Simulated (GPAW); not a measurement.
BaTaO3:

```xyz
5
Lattice="4.1308 0.0000 0.0000 0.0000 4.1308 0.0000 0.0000 0.0000 4.1308" Properties=species:S:1:pos:R:3 pbc="T T T"
Ta    2.0654    2.0654    2.0654
Ba    0.0000    0.0000    0.0000
O     2.0654    2.0654    0.0000
O     2.0654    0.0000    2.0654
O     0.0000    2.0654    2.0654
```

The cell comes from a database or a generator and needn't be the stable form of this composition.

| Quantity | Value |
| --- | --- |
| Program | GPAW 26.7.0 |
| Task | relaxation of cell and atoms |
| Functional | PBEsol |
| Potentials or basis | PAW data sets generated in the run's folder for this functional |
| Cutoff | 800 eV |
| Basis | pw |
| k mesh | 6 × 6 × 6 |
| Occupations | fermi-dirac, width 0.05 eV |
| Spin | no spin polarisation |

At the start: pressure -6.9 GPa; volume 14.10 Å³/atom.

Q: How do energy, volume and symmetry change on relaxing?

A: Over 4 steps the energy falls by 11.6 meV/atom and the volume is 13.56 Å³/atom (-3.8 %); space group Pm-3m (No. 221, to 0.05 Å).

The path:
```csv
step,energy change (eV),largest force (eV/Å),pressure (GPa),volume (Å³)
1,0.0000,0.0000,-6.91,70.49
2,-0.0146,0.0000,-6.05,70.12
3,-0.0580,0.0000,0.34,67.69
4,-0.0582,0.0000,-0.02,67.81
```

Final structure:
```
Ta Ba O
1.0
     4.07795    0.00000    0.00000
     0.00000    4.07795    0.00000
     0.00000    0.00000    4.07795
Ta Ba O
1 1 3
Cartesian
  2.0390 2.0390 2.0390
  0.0000 0.0000 0.0000
  2.0390 2.0390 0.0000
  2.0390 0.0000 2.0390
  0.0000 2.0390 2.0390
```

Caveat: the real-space grid changes only in steps as the cell moves; an odd number of electrons without spin polarisation forces a metal; a magnetic or distorted state may lie lower.

Timing: the PBEsol cell relaxation behind this (5 atoms in its input) took 2.4 min (wall time) on one thread of Arm Neoverse V2. The host was shared, so the time is rough.
